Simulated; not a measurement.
# Bi (Im-3m): further runs

One crystal, Bi, is run at these levels: PBEsol; tasks: relaxation of cell and atoms.

Everything below comes from runs of the program. Logs are shortened: lines on timing, memory, paths and dates and some standing lists are left out, and cuts for length are marked.

## (1) The crystal as given

The structure is cubic, space group Im-3m (No. 229). The conventional cell has a = 3.963 Å, b = 3.963 Å, c = 3.963 Å, α = 90.00°, β = 90.00°, γ = 90.00°. Around Bi (site symmetry m-3m) lie 8 Bi at 3.43 Å.

This isn't the form of Bi at room conditions, which is rhombohedral.

## (2) Relaxation of cell and atoms, PBEsol, target pressure 2 GPa, at which the enthalpy is minimised

The input, input.yaml:

```yaml
crystal:
  lattice:
    - [-1.9814305318, 1.9814305318, 1.9814305318]
    - [1.9814305318, -1.9814305318, 1.9814305318]
    - [1.9814305318, 1.9814305318, -1.9814305318]
  atoms:
    - { symbol: Bi, position: [0.0, 0.0, 0.0] }
hamiltonian:
  xc: pbesol
  pseudopotentials: { kind: paw }
kpoints:
  mp_grid: { grid: [9, 9, 9] }
scf:
  occupations: { method: fermi_dirac, width: 0.05 }
output:
  forces: true
  stress: true
  eigenvalues: true
relax:
  f_tol: 0.01
  max_steps: 40
  cell: { stress_tol: 0.05, p_target: 2.0 }
```

Potentials or basis: built-in PAW.

On the command line:

```
$ dft run input.yaml --threads 2 --pin off --max-ram 5632MiB --backend cpu --events-out ev --progress --plain --runs-dir out
```

Log:

```text
Warning: RAYON_NUM_THREADS=2 ignored (pool sized by the plan → 2); use --threads N
Engine: dft, aarch64-unknown-linux-gnu
Pseudopotentials: kind: paw
Pseudopotential: Bi, paw, valence charge 15, recommended cutoff 420 eV (normal), Bi.paw
Functional definition: PBEsol
  exchange = pbesol_x
  correlation = pbesol_c
Crystal: 1 atoms, lattice volume = 31.117 Å³
Basis set: ecut = 420 eV, 603 PW (Γ), exchange–correlation on 48×48×48 points (8 copies of the dense FFT grid, shifted against one another)
Bands: 12, of which v1, the nominal top of the filled ones, is band 8 counted from 1 (7 counted from 0)
Symmetry: 48 space group operations
Space group: Im-3m (ITA 229), of the structure as read, at distance tolerance 3.1e-5 Å
k-points: 35 of 729
Non-local potential: Bi, projectors of the file, l = 0: 2, l = 1: 2, l = 2: 2, l = 3: 2
PAW form: soft (Blöchl's): semilocal exchange-correlation on the pseudo side does not see the compensation charge
PAW frozen core: Bi, regenerated for the run's functional, and the local potential with it (the file was generated under x = pbe(κ = 0.804, μ = 0.2195149727645171), c = pbe(β = 0.06672455060314922))
PAW one-centre angular grid: Bi, 590 points (default); XC on 64 Gauss nodes
Initial density: superposition of atomic densities (neutral atoms: chi_scale 0, normalization atom), corrected by the library's trained network
Initial wavefunctions: pseudopotential atomic-orbital guess
Functional: x = pbesol(κ = 0.804, μ = 0.12345679012345678), c = pbesol(β = 0.046)
SCF iter   1: F=—  HF=-12241.926109 eV  |F-HF|=—  |Δ(HF+E_count)|=         —  Δρ=9.59e-4  dr2=1.52e-4  ethr=1.77e-3  ⟨swp⟩=5.8  Hψ=2461  notcnv=0
preconditioner: auto → Kerker (q_TF=auto, 2.416 Å⁻¹)  [metal: Δε(μ)=0.210 eV  Ē_g=24.059 eV  σ=0.050 eV  W_gap=0.49  n_scr=12 (ndim 8)  ℏωp=25.8 eV  f_vac=0.000  D(μ)=0.54/eV (n_scr^D=0)]
SCF iter   2: F=—  HF=-12241.925539 eV  |F-HF|=—  |Δ(HF+E_count)|=   5.71e-4  Δρ=7.28e-4  dr2=9.75e-5  ethr=1.01e-6  ⟨swp⟩=2.6  Hψ=1030  notcnv=0
SCF iter   3: F=—  HF=-12241.925520 eV  |F-HF|=—  |Δ(HF+E_count)|=   1.83e-5  Δρ=4.22e-4  dr2=3.36e-5  ethr=6.50e-7  ⟨swp⟩=2.0  Hψ=669  notcnv=0
SCF iter   4: F=—  HF=-12241.925502 eV  |F-HF|=—  |Δ(HF+E_count)|=   1.85e-5  Δρ=1.92e-4  dr2=6.56e-6  ethr=2.24e-7  ⟨swp⟩=3.0  Hψ=700  notcnv=0
SCF iter   5: F=—  HF=-12241.925497 eV  |F-HF|=—  |Δ(HF+E_count)|=   4.41e-6  Δρ=3.34e-5  dr2=1.89e-7  ethr=4.37e-8  ⟨swp⟩=2.0  Hψ=656  notcnv=0
SCF iter   6: F=-12241.925497 eV  HF=-12241.925497 eV  |F-HF|=6.33e-10  |Δ(HF+E_count)|=   1.09e-7  Δρ=3.27e-6  dr2=1.68e-9  ethr=6.67e-10  ⟨swp⟩=7.0  Hψ=2052  notcnv=0
SCF 1 converged in 6 iterations: F = -12241.925497 eV  dr2 = 1.68e-9
relax step   1: F+E_penalty+E_count = -12241.92549727 eV  Δ(F+E_penalty+E_count) = +0.000e0 eV  max|allowed force component| = 0.000e0 eV/Å  Δτ_max = 0.0000 Å  P = -1.971 GPa  Ω = 31.117 Å³  (6 SCF iters, dr2 threshold 1.00e-7 eV, accepted)
Crystal: 1 atoms, lattice volume = 28.410 Å³
Basis set: ecut = 420 eV, 555 PW (Γ), exchange–correlation on 48×48×48 points (8 copies of the dense FFT grid, shifted against one another)
Initial density: handed on by an earlier stage of this run
Initial wavefunctions: those handed on with the density
iter 1 solved again at ethr=1.68e-6 eV; its pass at ethr=3.10e-3 eV (dr2=2.52e-4 eV) is discarded
SCF iter   1: F=—  HF=-12241.915046 eV  |F-HF|=—  |Δ(HF+E_count)|=         —  Δρ=1.12e-3  dr2=2.57e-4  ethr=1.68e-6  ⟨swp⟩=3.0  Hψ=4125  notcnv=0
preconditioner: auto → none  [insulator: Δε(μ)=0.296 eV  Ē_g=24.543 eV  σ=0.050 eV  W_gap=0.53  n_scr=12 (ndim 8)  ℏωp=27.0 eV  f_vac=0.000  D(μ)=0.70/eV (n_scr^D=0)  ε∞_Penn≈2.2]
SCF iter   2: F=—  HF=-12241.915014 eV  |F-HF|=—  |Δ(HF+E_count)|=   3.26e-5  Δρ=5.00e-4  dr2=5.31e-5  ethr=1.68e-6  ⟨swp⟩=1.0  Hψ=420  notcnv=0
SCF iter   3: F=—  HF=-12241.914986 eV  |F-HF|=—  |Δ(HF+E_count)|=   2.73e-5  Δρ=9.20e-5  dr2=2.09e-6  ethr=3.54e-7  ⟨swp⟩=1.2  Hψ=434  notcnv=0
SCF iter   4: F=-12241.914985 eV  HF=-12241.914985 eV  |F-HF|=1.16e-9  |Δ(HF+E_count)|=   9.55e-7  Δρ=1.18e-5  dr2=1.02e-8  ethr=6.67e-10  ⟨swp⟩=5.3  Hψ=2503  notcnv=0
SCF 2 converged in 4 iterations: F = -12241.914985 eV  dr2 = 1.02e-8
relax step   2: F+E_penalty+E_count = -12241.91498525 eV  Δ(F+E_penalty+E_count) = +1.051e-2 eV  max|allowed force component| = 0.000e0 eV/Å  Δτ_max = 0.0000 Å  P = +3.662 GPa  Ω = 28.410 Å³  energy of the carried Pulay correction = +5.168e-4 eV  (4 SCF iters, dr2 threshold 1.00e-7 eV, accepted)
Crystal: 1 atoms, lattice volume = 29.158 Å³
iter 1 solved again at ethr=1.38e-7 eV; its pass at ethr=3.10e-3 eV (dr2=2.08e-5 eV) is discarded
SCF iter   1: F=—  HF=-12241.927675 eV  |F-HF|=—  |Δ(HF+E_count)|=         —  Δρ=3.29e-4  dr2=2.39e-5  ethr=1.38e-7  ⟨swp⟩=3.1  Hψ=3980  notcnv=0
preconditioner: auto → Kerker (q_TF=auto, 2.442 Å⁻¹)  [metal: Δε(μ)=0.049 eV  Ē_g=24.411 eV  σ=0.050 eV  W_gap=0.24  n_scr=12 (ndim 8)  ℏωp=26.6 eV  f_vac=0.000  D(μ)=0.67/eV (n_scr^D=0)]
SCF iter   2: F=—  HF=-12241.927673 eV  |F-HF|=—  |Δ(HF+E_count)|=   1.49e-6  Δρ=2.03e-4  dr2=9.22e-6  ethr=1.38e-7  ⟨swp⟩=1.0  Hψ=420  notcnv=0
SCF iter   3: F=—  HF=-12241.927672 eV  |F-HF|=—  |Δ(HF+E_count)|=   9.43e-7  Δρ=2.73e-5  dr2=1.77e-7  ethr=6.15e-8  ⟨swp⟩=1.9  Hψ=593  notcnv=0
SCF iter   4: F=-12241.927672 eV  HF=-12241.927672 eV  |F-HF|=9.77e-9  |Δ(HF+E_count)|=   5.54e-8  Δρ=7.16e-6  dr2=1.54e-8  ethr=6.67e-10  ⟨swp⟩=5.8  Hψ=1935  notcnv=0
SCF 3 converged in 4 iterations: F = -12241.927672 eV  dr2 = 1.54e-8
relax step   3: F+E_penalty+E_count = -12241.92767227 eV  Δ(F+E_penalty+E_count) = -1.269e-2 eV  max|allowed force component| = 0.000e0 eV/Å  Δτ_max = 0.0000 Å  P = +1.870 GPa  Ω = 29.158 Å³  energy of the carried Pulay correction = +3.693e-4 eV  (4 SCF iters, dr2 threshold 1.00e-7 eV, accepted)
Crystal: 1 atoms, lattice volume = 29.103 Å³
iter 1 solved again at ethr=9.05e-10 eV; its pass at ethr=3.10e-3 eV (dr2=1.36e-7 eV) is discarded
SCF iter   1: F=—  HF=-12241.927012 eV  |F-HF|=—  |Δ(HF+E_count)|=         —  Δρ=2.68e-5  dr2=1.53e-7  ethr=9.05e-10  ⟨swp⟩=4.0  Hψ=3776  notcnv=0
preconditioner: auto → Kerker (q_TF=auto, 2.443 Å⁻¹)  [metal: Δε(μ)=0.049 eV  Ē_g=24.416 eV  σ=0.050 eV  W_gap=0.24  n_scr=12 (ndim 8)  ℏωp=26.7 eV  f_vac=0.000  D(μ)=0.67/eV (n_scr^D=0)]
SCF iter   2: F=—  HF=-12241.927014 eV  |F-HF|=—  |Δ(HF+E_count)|=   1.56e-6  Δρ=1.52e-5  dr2=4.96e-8  ethr=9.05e-10  ⟨swp⟩=1.0  Hψ=420  notcnv=0
SCF iter   3: F=-12241.927014 eV  HF=-12241.927014 eV  |F-HF|=2.20e-10  |Δ(HF+E_count)|=   1.20e-8  Δρ=2.24e-6  dr2=1.11e-9  ethr=2.80e-10  ⟨swp⟩=5.5  Hψ=1890  notcnv=0
SCF 4 converged in 3 iterations: F = -12241.927014 eV  dr2 = 1.11e-9
relax step   4: F+E_penalty+E_count = -12241.92701398 eV  Δ(F+E_penalty+E_count) = +6.583e-4 eV  max|allowed force component| = 0.000e0 eV/Å  Δτ_max = 0.0000 Å  P = +1.996 GPa  Ω = 29.103 Å³  energy of the carried Pulay correction = +3.801e-4 eV  (3 SCF iters, dr2 threshold 4.20e-8 eV, accepted)
Initial wavefunctions: pseudopotential atomic-orbital guess (no wavefunctions were taken with the density)
iter 1 solved again at ethr=1.47e-7 eV; its pass at ethr=3.10e-3 eV (dr2=2.21e-5 eV) is discarded
SCF iter   1: F=—  HF=-12241.926592 eV  |F-HF|=—  |Δ(HF+E_count)|=         —  Δρ=8.91e-5  dr2=4.62e-7  ethr=1.47e-7  ⟨swp⟩=3.0  Hψ=3706  notcnv=0
preconditioner: auto → Kerker (q_TF=auto, 2.443 Å⁻¹)  [metal: Δε(μ)=0.049 eV  Ē_g=24.417 eV  σ=0.050 eV  W_gap=0.24  n_scr=12 (ndim 8)  ℏωp=26.7 eV  f_vac=0.000  D(μ)=0.67/eV (n_scr^D=0)]
SCF iter   2: F=—  HF=-12241.926605 eV  |F-HF|=—  |Δ(HF+E_count)|=   1.31e-5  Δρ=4.58e-5  dr2=1.11e-7  ethr=3.08e-9  ⟨swp⟩=2.7  Hψ=688  notcnv=0
SCF iter   3: F=—  HF=-12241.926605 eV  |F-HF|=—  |Δ(HF+E_count)|=   2.77e-8  Δρ=5.33e-6  dr2=1.91e-9  ethr=7.39e-10  ⟨swp⟩=2.7  Hψ=708  notcnv=0
SCF iter   4: F=—  HF=-12241.926605 eV  |F-HF|=—  |Δ(HF+E_count)|=  4.11e-10  Δρ=3.72e-7  dr2=2.77e-11  ethr=1.27e-11  ⟨swp⟩=2.0  Hψ=503  notcnv=0
SCF iter   5: F=-12241.926605 eV  HF=-12241.926605 eV  |F-HF|=1.82e-12  |Δ(HF+E_count)|=  9.64e-11  Δρ=6.74e-8  dr2=6.68e-13  ethr=1.00e-12  ⟨swp⟩=7.0  Hψ=2079  notcnv=0
SCF 5 converged in 5 iterations: F = -12241.926605 eV  dr2 = 6.68e-13
relax step   5: F+E_penalty+E_count = -12241.92660486 eV  Δ(F+E_penalty+E_count) = +4.091e-4 eV  max|allowed force component| = 0.000e0 eV/Å  Δτ_max = 0.0000 Å  P = +1.999 GPa  Ω = 29.103 Å³  stress off target by 7.10e-4 GPa  SCF on the basis re-selected at this cell (its energy is not comparable with the rows above)  (5 SCF iters)
basis re-selected at this cell: Δ(F+E_penalty+E_count) = +4.091e-4 eV, ΔP = +0.003 GPa vs the last step (what re-selecting the basis moved, of the pressure what is left beyond the Pulay correction that the steps carried, after the strain that the cell walked since its last selection, with what the two solves' SCF thresholds leave and, on support functions, any second-order correction that the steps lacked; it is no measure of the basis error at this ecutwfc). This SCF's stress stands 7.10e-4 GPa from its target on what of the cell is left free (relax.cell.stress_tol is 5.00e-2 GPa) and its largest allowed force component is 0.00e0 eV/Å (relax.f_tol is 1.00e-2 eV/Å): within both
SCF converged after 5 iterations
Free energy (F): -12241.926605 eV
Harris-Foulkes:  -12241.926605 eV  (|F-HF|=1.82e-12)
Internal energy: -12241.921568 eV  (E = F + TS)
E sigma→0 (E₀):  -12241.924086 eV
Entropy (-TS):   -0.005037 eV (-5.037 meV/atom)
Fermi energy:    12.817673 eV
--- Per-component energies (eV) ---
  E_band       = -68.235680
  E_kinetic    = 303.341921
  E_local      = -1350.068416  (includes V_loc(G=0)·N_el)
  E_nonlocal   = 561.949882
  E_hartree    = 424.313600
  E_xc         = -150.888367
  E_vxc        = -144.942231  (∫ρ·V_xc dr)
  E_paw        = -10509.432330  (= ΣΔE_a)
  E_vpaw       = -287.143547  (= ΣTr[D̂ρ^β])
  E_aug_tail   = -0.000465  (compensation charges beyond the density's cutoff)
  E_ewald      = -1521.227145
  E_core_change = 0.089752  (= ΣΔE_core)
  E_smearing   = -0.005037  (= −TS)
  E_closure    = 0.000000  (closes the sum)
  Σ components = -12241.926605   (vs F -12241.926605, Δ=0.00e0)
--- Forces (eV/Å), atoms counted from 1 ---
  atom   1  Bi    -0.00000000    -0.00000000     0.00000000
  max |Σ_I F_I| component: 2.63e-31 eV/Å
--- Stress (GPa, compression-positive) ---
        1.999290       0.000000      -0.000000
        0.000000       1.999290       0.000000
       -0.000000       0.000000       1.999290
  P = ⅓ Tr σ = 1.9993 GPa (19.993 kbar)
--- Band table (eV; the first three rows and the last of 35) ---
  k-point 0: bands = ["-10.3154", "-10.3154", "-10.3154", "-10.1535", "-10.1535", "-1.3038", "18.3250", "18.3250", "18.3250", "22.7269", "23.1613", "23.1613"]
  k-point 1: bands = ["-10.3215", "-10.3059", "-10.2852", "-10.1603", "-10.1545", "-1.0596", "16.1717", "17.6037", "18.0757", "21.6629", "22.3757", "22.9463"]
  k-point 2: bands = ["-10.3367", "-10.2875", "-10.2078", "-10.1730", "-10.1571", "-0.3398", "12.8037", "16.2607", "17.4420", "20.2525", "21.4395", "23.2082"]
  k-point 34: bands = ["-10.3279", "-10.3222", "-10.0843", "-10.0843", "-10.0821", "4.3240", "10.5801", "10.8919", "10.8919", "16.2456", "16.9055", "27.9271"]
--- Relaxed structure (4 steps of the walk, 4 accepted, 1 SCFs on fresh bases) ---
  F+E_penalty+E_count = -12241.92660486 eV   max|allowed force component| = 0.000e0 eV/Å   (the final SCF, on the basis selected at the relaxed cell)
  cell:  # Å, volume = 29.1025 Å³
    - [-1.9377162257051044, 1.9377162257051044, 1.9377162257051044]
    - [1.9377162257051044, -1.9377162257051044, 1.9377162257051044]
    - [1.9377162257051044, 1.9377162257051044, -1.9377162257051044]
  atoms:
    - { symbol: Bi, position: [0.0, 0.0, 0.0] }
```

Wall time 2.8 s (2 threads of Arm Neoverse V1, shared host); peak memory 0.28 GiB.

Results:

* Free energy: -12241.9266 eV
* Relaxed volume: 29.10 Å³/atom
* Relaxed cell: a = 3.356 Å, b = 3.356 Å, c = 3.356 Å, α = 109.47°, β = 109.47°, γ = 109.47°
* Space group after relaxing (to 0.05 Å): Im-3m (No. 229)
* Energy change on relaxing (the enthalpy is what falls): -1.1 meV/atom
* Ionic steps: 5
* Pressure after relaxing: 2.0 GPa
* Band gap on the k mesh: none (metal or under the smearing width)

The path:
```tsv
step	energy change (eV)	largest force (eV/Å)	volume (Å³)
1	0.0000	0.0000	31.12
2	0.0105	0.0000	28.41
3	-0.0022	0.0000	29.16
4	-0.0015	0.0000	29.10
5	-0.0011	0.0000	29.10
```

Final structure:
```yaml
crystal:
  lattice:
    - [-1.93772, 1.93772, 1.93772]
    - [1.93772, -1.93772, 1.93772]
    - [1.93772, 1.93772, -1.93772]
  atoms:
    - { symbol: Bi, position: [0.00000, 0.00000, 0.00000] }
```

Caveat: the plane-wave basis is chosen anew once the cell has moved, so the energies of steps on either side of that aren't comparable; spin-orbit coupling is left out, which moves the levels of the heavy elements; the PAW data sets come from PBE, with cores solved anew for the run's functional, which leaves a small shift of forces and pressure.

## (3) Relaxation of cell and atoms, PBEsol, target pressure 5 GPa, at which the enthalpy is minimised

Changes to input.yaml since step 2:

```diff
@@ -21,2 +21,2 @@
   max_steps: 40
-  cell: { stress_tol: 0.05, p_target: 2.0 }
+  cell: { stress_tol: 0.05, p_target: 5.0 }
```

Potentials or basis: built-in PAW.

On the command line:

```
$ dft run input.yaml --threads 2 --pin off --max-ram 5632MiB --backend cpu --events-out ev --progress --plain --runs-dir out
```

Wall time 2.9 s (2 threads of Arm Neoverse V1, shared host); peak memory 0.28 GiB.

Results (log left out):

```
Free energy                                            : -12241.9015 eV
Relaxed volume                                         : 27.93 Å³/atom
Relaxed cell                                           : a = 3.310 Å, b = 3.310 Å, c = 3.310 Å, α = 109.47°, β = 109.47°, γ = 109.47°
Space group after relaxing (to 0.05 Å)                 : Im-3m (No. 229)
Energy change on relaxing (the enthalpy is what falls) : +24.0 meV/atom
Ionic steps                                            : 5
Pressure after relaxing                                : 5.0 GPa
Band gap on the k mesh                                 : none (metal or under the smearing width)
```

The path:
```csv
step,energy change (eV),largest force (eV/Å),volume (Å³)
1,0.0000,0.0000,31.12
2,0.0709,0.0000,26.78
3,0.0178,0.0000,28.12
4,0.0234,0.0000,27.93
5,0.0240,0.0000,27.93
```

Final structure:
```cif
data_structure
_symmetry_space_group_name_H-M 'P 1'
_symmetry_Int_Tables_number 1
_cell_length_a 3.3104
_cell_length_b 3.3104
_cell_length_c 3.3104
_cell_angle_alpha 109.471
_cell_angle_beta 109.471
_cell_angle_gamma 109.471
_cell_volume 27.93
loop_
_atom_site_label
_atom_site_type_symbol
_atom_site_fract_x
_atom_site_fract_y
_atom_site_fract_z
_atom_site_occupancy
Bi1 Bi 0.00000 0.00000 0.00000 1
```

Levels at points of the mesh, in eV from the Fermi level:
| k point | band 4 | band 5 | band 6 | band 7 | band 8 | band 9 | band 10 | band 11 |
| --- | --- | --- | --- | --- | --- | --- | --- | --- |
| (0.00, 0.00, 0.00) | -23.03 | -23.03 | -14.48 | 5.80 | 5.80 | 5.80 | 10.30 | 10.30 |

Caveat: the plane-wave basis is chosen anew once the cell has moved, so the energies of steps on either side of that aren't comparable; spin-orbit coupling is left out, which moves the levels of the heavy elements; the PAW data sets come from PBE, with cores solved anew for the run's functional, which leaves a small shift of forces and pressure.

## (4) Relaxation of cell and atoms, PBEsol, target pressure 10 GPa, at which the enthalpy is minimised

Changes to input.yaml since step 3:

```diff
@@ -21,2 +21,2 @@
   max_steps: 40
-  cell: { stress_tol: 0.05, p_target: 5.0 }
+  cell: { stress_tol: 0.05, p_target: 10.0 }
```

Potentials or basis: built-in PAW.

On the command line:

```
$ dft run input.yaml --threads 2 --pin off --max-ram 5632MiB --backend cpu --events-out ev --progress --plain --runs-dir out
```

Log:

```text
Warning: RAYON_NUM_THREADS=2 ignored (pool sized by the plan → 2); use --threads N
[... 6 set-up lines as earlier in the session ...]
Crystal: 1 atoms, lattice volume = 31.117 Å³
Basis set: ecut = 420 eV, 603 PW (Γ), exchange–correlation on 48×48×48 points (8 copies of the dense FFT grid, shifted against one another)
Bands: 12, of which v1, the nominal top of the filled ones, is band 8 counted from 1 (7 counted from 0)
[... 2 set-up lines as earlier in the session ...]
k-points: 35 of 729
[... 1 set-up line as earlier in the session ...]
[... 74 lines left out ...]
  E_ewald      = -1571.143379
  E_core_change = 0.089752  (= ΣΔE_core)
  E_smearing   = -0.003125  (= −TS)
  E_closure    = 0.000000  (closes the sum)
  Σ components = -12241.832388   (vs F -12241.832388, Δ=0.00e0)
--- Forces (eV/Å), atoms counted from 1 ---
  atom   1  Bi    -0.00000000     0.00000000     0.00000000
  max |Σ_I F_I| component: 2.38e-31 eV/Å
--- Stress (GPa, compression-positive) ---
        9.981341       0.000000      -0.000000
        0.000000       9.981341       0.000000
        0.000000       0.000000       9.981341
  P = ⅓ Tr σ = 9.9813 GPa (99.813 kbar)
--- Band table (eV; the first three rows and the last of 35) ---
  k-point 0: bands = ["-8.6838", "-8.6838", "-8.6838", "-8.4634", "-8.4634", "-0.3360", "20.8736", "20.8736", "20.8736", "24.8955", "24.8955", "24.8955"]
  k-point 1: bands = ["-8.6924", "-8.6716", "-8.6431", "-8.4729", "-8.4646", "-0.0627", "18.4968", "20.0227", "20.5354", "23.6037", "24.2764", "24.7464"]
  k-point 2: bands = ["-8.7140", "-8.6494", "-8.5385", "-8.4904", "-8.4676", "0.7498", "14.7495", "18.4755", "19.6972", "22.3157", "23.4275", "25.1857"]
  k-point 34: bands = ["-8.7098", "-8.7018", "-8.3710", "-8.3710", "-8.3677", "6.3504", "12.1292", "12.4216", "12.4216", "17.9228", "18.6473", "29.9562"]
--- Relaxed structure (4 steps of the walk, 4 accepted, 1 SCFs on fresh bases) ---
  F+E_penalty+E_count = -12241.83238753 eV   max|allowed force component| = 0.000e0 eV/Å   (the final SCF, on the basis selected at the relaxed cell)
  cell:  # Å, volume = 26.4159 Å³
    - [-1.876153736158103, 1.876153736158103, 1.876153736158103]
    - [1.876153736158103, -1.876153736158103, 1.876153736158103]
    - [1.876153736158103, 1.876153736158103, -1.876153736158103]
  atoms:
    - { symbol: Bi, position: [0.0, 0.0, 0.0] }
```

It took 2.9 s on 2 threads of Arm Neoverse V1, shared host; peak memory 0.28 GiB.

What came out:

| Quantity | Value |
| --- | --- |
| Free energy | -12241.8324 eV |
| Relaxed volume | 26.42 Å³/atom |
| Relaxed cell | a = 3.250 Å, b = 3.250 Å, c = 3.250 Å, α = 109.47°, β = 109.47°, γ = 109.47° |
| Space group after relaxing (to 0.05 Å) | Im-3m (No. 229) |
| Energy change on relaxing (the enthalpy is what falls) | +93.1 meV/atom |
| Ionic steps | 5 |
| Pressure after relaxing | 10.0 GPa |
| Band gap on the k mesh | none (metal or under the smearing width) |

Step by step:
| step | energy change (eV) | largest force (eV/Å) | volume (Å³) |
| --- | --- | --- | --- |
| 1 | 0.0000 | 0.0000 | 31.12 |
| 2 | 0.0709 | 0.0000 | 26.78 |
| 3 | 0.0995 | 0.0000 | 26.30 |
| 4 | 0.0922 | 0.0000 | 26.42 |
| 5 | 0.0931 | 0.0000 | 26.42 |

Final structure:
```xyz
1
Lattice="-1.8762 1.8762 1.8762 1.8762 -1.8762 1.8762 1.8762 1.8762 -1.8762" Properties=species:S:1:pos:R:3 pbc="T T T"
Bi    0.0000    0.0000    0.0000
```

Caveat: the volume moved by over 15 %; the plane-wave basis is chosen anew once the cell has moved, so the energies of steps on either side of that aren't comparable; spin-orbit coupling is left out, which moves the levels of the heavy elements; the PAW data sets come from PBE, with cores solved anew for the run's functional, which leaves a small shift of forces and pressure.

(Continued in part 2 of 2.)
